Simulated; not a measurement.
Ba:

```xyz
1
Lattice="-2.5065 2.5065 2.5065 2.5065 -2.5065 2.5065 2.5065 2.5065 -2.5065" Properties=species:S:1:pos:R:3 pbc="T T T"
Ba    0.0000    0.0000    0.0000
```

Base run:

| Item | Value |
| --- | --- |
| Program | unnamed code |
| Functional | LDA |
| Potentials or basis | all-electron LAPW, scalar-relativistic |
| Cutoff | 74 eV (chosen from the basis error) |
| Basis error allowed | 0.001 eV/atom |
| k mesh | 8 × 8 × 8 |
| Occupations | fermi-dirac, width 0.05 eV |
| Spin | no spin polarisation |

Its results: pressure -1.3 GPa.

Question: The run is repeated on the same cell with these changes: functional from LDA to r2SCAN. What comes out?

Answer: Pressure 0.3 GPa.

Time and hardware: of two timed runs behind this, the shorter needed 2.2 s of wall time and the longer 3.3 s, on one thread of Intel Xeon Platinum 8488C (Sapphire Rapids). The hosts were shared, and the program was a development build.
